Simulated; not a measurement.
# LuN (Fm-3m): a series of runs

The runs below take LuN through single point, with PBE.

Program: an electronic-structure code. These are calculated values, not measurements. Logs are shortened: lines on timing, memory, paths and dates and some standing lists are left out, and cuts for length are marked.

**1. The crystal as given**

Symmetry: Fm-3m, No. 225, cubic system. Conventional cell: a = 4.766 Å, b = 4.766 Å, c = 4.766 Å, α = 90.00°, β = 90.00°, γ = 90.00°. Lu (site symmetry m-3m) has 6 N at 2.38 Å as nearest neighbours. Around N (site symmetry m-3m) lie 6 Lu at 2.38 Å.

**2. Single point, PBE**

File input.yaml:

```yaml
crystal:
  lattice:
    - [0.0, 2.383, 2.383]
    - [2.383, 0.0, 2.383]
    - [2.383, 2.383, 0.0]
  atoms:
    - { symbol: Lu, position: [0.0, 0.0, 0.0] }
    - { symbol: "N", position: [0.5, 0.5, 0.5] }
hamiltonian:
  xc: pbe
  pseudopotentials: { kind: paw }
kpoints:
  mp_grid: { grid: [10, 10, 10] }
scf:
  occupations: { method: gaussian, width: 0.025 }
output:
  forces: true
  stress: true
  eigenvalues: true
  write_density: true
  write_potential: true
  elf: true
  volumetric_format: npy
```

Potentials or basis: built-in PAW.

On the command line:

```console
dft run input.yaml --threads 2 --pin off --max-ram 5632MiB --backend cpu --events-out ev --progress --plain --runs-dir out
```

The log of the run:

```text
Warning: RAYON_NUM_THREADS=2 ignored (pool sized by the plan → 2); use --threads N
Engine: dft, aarch64-unknown-linux-gnu
Pseudopotentials: kind: paw
Pseudopotential: Lu, paw, valence charge 25, recommended cutoff 420 eV (normal), Lu.paw
Pseudopotential: N, paw, valence charge 5, recommended cutoff 420 eV (normal), N.paw
Functional definition: PBE
  parameter kappa = 0.804
  parameter beta = 0.06672455060314922
  exchange = pbe_x(kappa = kappa, mu = beta*pi^2/3)
  correlation = pbe_c(beta = beta)
Crystal: 2 atoms, lattice volume = 27.065 Å³
Basis set: ecut = 420 eV, 531 PW (Γ), exchange–correlation on 48×48×48 points (8 copies of the dense FFT grid, shifted against one another)
Bands: 19, of which v1, the nominal top of the filled ones, is band 15 counted from 1 (14 counted from 0)
Symmetry: 48 space group operations
Space group: Fm-3m (ITA 225), of the structure as read, at distance tolerance 3.0e-5 Å
k-points: 47 of 1000
Non-local potential: Lu, projectors of the file, l = 0: 3, l = 1: 2, l = 2: 2, l = 3: 3
Non-local potential: N, projectors of the file, l = 0: 2, l = 1: 2, l = 2: 1
PAW form: soft (Blöchl's): semilocal exchange-correlation on the pseudo side does not see the compensation charge
PAW one-centre angular grid: Lu, 590 points (default); XC on 64 Gauss nodes
PAW one-centre angular grid: N, 110 points (default); XC on 64 Gauss nodes
Initial density: superposition of atomic densities (neutral atoms: chi_scale 0, normalization atom), corrected by the library's trained network
Initial wavefunctions: pseudopotential atomic-orbital guess
Functional: x = pbe(κ = 0.804, μ = 0.2195149727645171), c = pbe(β = 0.06672455060314922)
SCF iter   1: F=—  HF=-15119.952419 eV  |F-HF|=—  |Δ(HF+E_count)|=         —  Δρ=7.14e-4  dr2=9.20e-5  ethr=1.77e-3  ⟨swp⟩=5.1  Hψ=5088  notcnv=0
preconditioner: auto → none  [insulator: Δε(μ)=0.084 eV  Ē_g=14.384 eV  σ=0.025 eV  W_gap=0.98  n_scr=14 (ndim 8)  ℏωp=37.8 eV  f_vac=0.000  D(μ)=0.02/eV (n_scr^D=0)  ε∞_Penn≈7.9]
SCF iter   2: F=—  HF=-15119.949792 eV  |F-HF|=—  |Δ(HF+E_count)|=   2.63e-3  Δρ=2.92e-4  dr2=8.69e-6  ethr=3.07e-7  ⟨swp⟩=4.4  Hψ=3363  notcnv=0
SCF iter   3: F=—  HF=-15119.949764 eV  |F-HF|=—  |Δ(HF+E_count)|=   2.82e-5  Δρ=2.30e-4  dr2=4.99e-6  ethr=2.90e-8  ⟨swp⟩=3.1  Hψ=2174  notcnv=0
SCF iter   4: F=—  HF=-15119.949768 eV  |F-HF|=—  |Δ(HF+E_count)|=   4.03e-6  Δρ=7.81e-5  dr2=4.81e-7  ethr=1.66e-8  ⟨swp⟩=2.1  Hψ=1617  notcnv=0
SCF iter   5: F=—  HF=-15119.949770 eV  |F-HF|=—  |Δ(HF+E_count)|=   1.81e-6  Δρ=3.18e-5  dr2=6.12e-8  ethr=1.60e-9  ⟨swp⟩=2.7  Hψ=1628  notcnv=0
SCF iter   6: F=-15119.949769 eV  HF=-15119.949770 eV  |F-HF|=5.39e-8  |Δ(HF+E_count)|=   1.79e-8  Δρ=9.63e-6  dr2=4.42e-9  ethr=2.04e-10  ⟨swp⟩=14.0  Hψ=10432  notcnv=0
SCF 1 converged in 6 iterations: F = -15119.949769 eV  dr2 = 4.42e-9
SCF converged after 6 iterations
Free energy (F): -15119.949769 eV
Harris-Foulkes:  -15119.949770 eV  (|F-HF|=5.39e-8)
Internal energy: -15119.949766 eV  (E = F + TS)
E sigma→0 (E₀):  -15119.949768 eV
Entropy (-TS):   -0.000004 eV (-0.002 meV/atom)
Fermi energy:    16.637273 eV
--- Per-component energies (eV) ---
  E_band       = 151.494743
  E_kinetic    = 552.520285
  E_local      = -6177.304228  (includes V_loc(G=0)·N_el)
  E_nonlocal   = 619.597151
  E_hartree    = 2580.266049
  E_xc         = -280.951259
  E_vxc        = -338.257302  (∫ρ·V_xc dr)
  E_paw        = -7500.503202  (= ΣΔE_a)
  E_vpaw       = 334.408145  (= ΣTr[D̂ρ^β])
  E_aug_tail   = 0.000164  (compensation charges beyond the density's cutoff)
  E_ewald      = -4913.574726
  E_smearing   = -0.000004  (= −TS)
  E_closure    = -0.000000  (closes the sum)
  Σ components = -15119.949769   (vs F -15119.949769, Δ=0.00e0)
--- Forces (eV/Å), atoms counted from 1 ---
  atom   1  Lu    -0.00000000     0.00000000     0.00000000
  atom   2  N      0.00000000    -0.00000000    -0.00000000
  max |Σ_I F_I| component: 1.39e-29 eV/Å
--- Stress (GPa, compression-positive) ---
       -0.471469      -0.000000      -0.000000
        0.000000      -0.471469       0.000000
        0.000000       0.000000      -0.471469
  P = ⅓ Tr σ = -0.4715 GPa (-4.715 kbar)
--- Band table (eV; the first three rows and the last of 47) ---
  k-point 0: bands = ["-37.9344", "-8.3985", "-8.3985", "-8.3985", "2.6578", "13.0460", "13.0460", "13.0460", "13.2277", "13.4033", "13.4033", "13.4033", "16.6814", "16.6814", "16.6814", "19.8634", "19.8634", "19.8634", "19.9992"]
  k-point 1: bands = ["-37.9300", "-8.4857", "-8.4054", "-8.4054", "2.8388", "13.0044", "13.0568", "13.0568", "13.2339", "13.3917", "13.3917", "13.4037", "15.9309", "16.2960", "16.2960", "19.9153", "20.1487", "20.1487", "20.7501"]
  k-point 2: bands = ["-37.9185", "-8.7050", "-8.4235", "-8.4235", "3.3185", "12.8426", "13.0925", "13.0925", "13.2510", "13.3638", "13.3638", "13.4047", "14.6585", "15.5115", "15.5115", "20.1357", "20.8950", "20.8950", "22.1485"]
  k-point 46: bands = ["-37.8733", "-8.9287", "-8.8022", "-8.6933", "3.9451", "12.9811", "13.2140", "13.2799", "13.3386", "13.3436", "13.3584", "13.3885", "14.3029", "14.3603", "14.5878", "19.7840", "21.9676", "24.6458", "25.4009"]
```

Wall time 1.4 s (2 threads of Arm Neoverse V1, shared host); peak memory 0.3 GiB.

Results:

```
Free energy : -15119.9498 eV
Pressure    : -0.5 GPa
```

Caveat: the pressure holds a Pulay correction of +0.4 GPa for the finite cutoff. Spin-orbit coupling is left out, which matters for the levels of Lu.

**3. Single point, PBE**

Edit input.yaml of step 2 so:

```diff
@@ -14,3 +14,3 @@
 scf:
-  occupations: { method: gaussian, width: 0.025 }
+  occupations: { method: gaussian, width: 0.026 }
 output:
@@ -19,5 +19 @@
   eigenvalues: true
-  write_density: true
-  write_potential: true
-  elf: true
-  volumetric_format: npy
```

Potentials or basis: built-in PAW.

On the command line:

```console
dft run input.yaml --threads 2 --pin off --max-ram 5632MiB --backend cpu --events-out ev --progress --plain --runs-dir out
```

Wall time 1.1 s (2 threads of Arm Neoverse V1, shared host); peak memory 0.3 GiB.

It converged, with:

- Free energy: -15119.9498 eV
- Pressure: -0.5 GPa

Levels at points of the mesh, in eV from the Fermi level:
```tsv
k point	band 13	band 14	band 15	band 16	band 17	band 18
(0.00, 0.00, 0.00)	0.04	0.04	0.04	3.23	3.23	3.23
(0.00, 0.00, -0.50)	-3.23	-2.72	-2.72	5.97	6.66	6.90
(0.00, -0.50, -0.50)	-2.38	-0.62	-0.62	-0.04	7.47	7.55
```

Caveat: the pressure holds a Pulay correction of +0.4 GPa for the finite cutoff.
